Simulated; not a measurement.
The system is EuZn2Sb2.

```xyz
5
Lattice="4.5109 0.0000 0.0000 -2.2554 3.9065 0.0000 0.0000 0.0000 7.5225" Properties=species:S:1:pos:R:3 pbc="T T T"
Eu    0.0000    0.0000    0.0000
Sb    0.0000    2.6043    2.0117
Sb    2.2554    1.3022    5.5108
Zn    0.0000    2.6043    4.8031
Zn    2.2554    1.3022    2.7194
```

The cell is a database's computed one.

Base run:

| Quantity | Value |
| --- | --- |
| Program | unnamed code |
| Functional | PBE |
| Potentials or basis | built-in PAW |
| Cutoff | 420 eV (not typed: the program's choice for these potentials) |
| k mesh | 6 × 6 × 3 |
| Occupations | fermi-dirac, width 0.05 eV |
| Spin | collinear spin, ferromagnetic start |
| Starting moments | [10.5, 0.0, 0.0, 0.0, 0.0] μB |
| Fixed moment | 10.5 μB |

Its results: pressure 4.0 GPa; site moments Eu +7.22; Sb +0.33; Zn +0.22 μB; largest force 0.192 eV/Å.

Question: The run is repeated on the same cell with these changes: fixed moment from 10.5 μB to 5.2 μB; moments at the start from [10.5, 0.0, 0.0, 0.0, 0.0] to [5.2, 0.0, 0.0, 0.0, 0.0]. What comes out?

Answer: Pressure 0.8 GPa; site moments Eu +6.44; Sb -0.13; Zn -0.12 μB; largest force 0.140 eV/Å.

Caveats: the total moment is fixed, so each spin has its own Fermi level; a cell with one magnetic atom can't hold antiferromagnetic order, which such compounds often take; the thresholds are loose for stress.

Of two timed runs behind this (PBE single point; inputs of 5 atoms), the shorter took 12 s of wall time and the longer 16 s, on 2 threads of Arm Neoverse V2. Launch command: `dft run input.yaml --threads 2 --pin off --max-ram 5632MiB --backend cpu --events-out ev --progress --plain --runs-dir out`. The hosts were shared, so the times are rough. The program was a development build.
